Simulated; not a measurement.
# How much do the gradients of Ca₂Sn depend on the method?

Cell: a Materials Project structure (computed, not necessarily an observed phase).

Space group Pnma (No. 62); a = 7.9440, b = 5.0668, c = 9.5603 Å.

| site | Wyckoff | site symmetry | x | y | z |
| --- | --- | --- | --- | --- | --- |
| Ca1 | 4c | .m. | 0.8435 | 0.7500 | 0.4296 |
| Ca5 | 4c | .m. | 0.9773 | 0.7500 | 0.8171 |
| Sn | 4c | .m. | 0.2495 | 0.7500 | 0.3907 |

One atom of each set is listed.

First run. The numbers come from a DFT calculation (PBE, plane waves and PAW, scalar-relativistic, 420 eV cutoff, Γ-centred 4×7×4 k-points, Fermi–Dirac smearing 0.05 eV).

```json
{"site": "Ca1", "V_zz (10²¹ V/m²)": "1.10", "η": "0.05"}
{"site": "Ca5", "V_zz (10²¹ V/m²)": "0.86", "η": "0.39"}
{"site": "Sn", "V_zz (10²¹ V/m²)": "2.51", "η": "0.62"}
```

Second run. The same atoms and settings, except that the functional is r2SCAN and the cutoff is 500 eV.

Q: Given the first result, estimate the second.

A: 

| site | V_zz | η | change of V_zz |
| --- | --- | --- | --- |
| Ca1 | 1.20 | 0.13 | +0.10 |
| Ca5 | 0.96 | 0.35 | +0.10 |
| Sn | 2.32 | 0.45 | -0.19 |

The largest change of V_zz is on Sn, from 2.51 to 2.32. In per cent, |V_zz| changes by -8 on Sn (all sites that start above 2). Where |V_zz| stays above 0.1, η moves most on Sn, from 0.62 to 0.45. Isomer shifts (Sn against SnO₂, from the density at the nucleus and a line fitted to measured compounds for each functional; the lines scatter by about 0.1 mm/s, so smaller changes between functionals mean little): Sn 1.82 → 1.79 mm/s. The first run finds no gap above 0.1 eV, the second does.

Without spin–orbit coupling (the program notes it for Sn) the gradients can shift by some per cent, and by up to a factor of two, as the program warns.
For the first run: With no gap above 0.1 eV, as in a metal, the gradients can converge slowly in k. Semilocal functionals make gaps too small and can close them, so the real compound need not be a metal.
For the second run: With a gap of 0.3 eV under a smearing of 0.05 eV the band edges are partly filled, so small gradients can hang on the smearing and the k-mesh. With these PAW files V_zz is typically within 2 to 3 % of all-electron values, but misses above 10 % occur on Sn.

Of two timed runs behind this (inputs of 12 atoms), the shorter took 1.7 min of wall time and the longer 3.6 min, on one thread of Arm Neoverse V1. Launch command: `dft run input.yaml --threads 1 --pin off --max-ram 2560MiB --backend cpu --events-out ev --progress --plain --runs-dir out`. The hosts were shared, so the times are rough. The program was a development build.
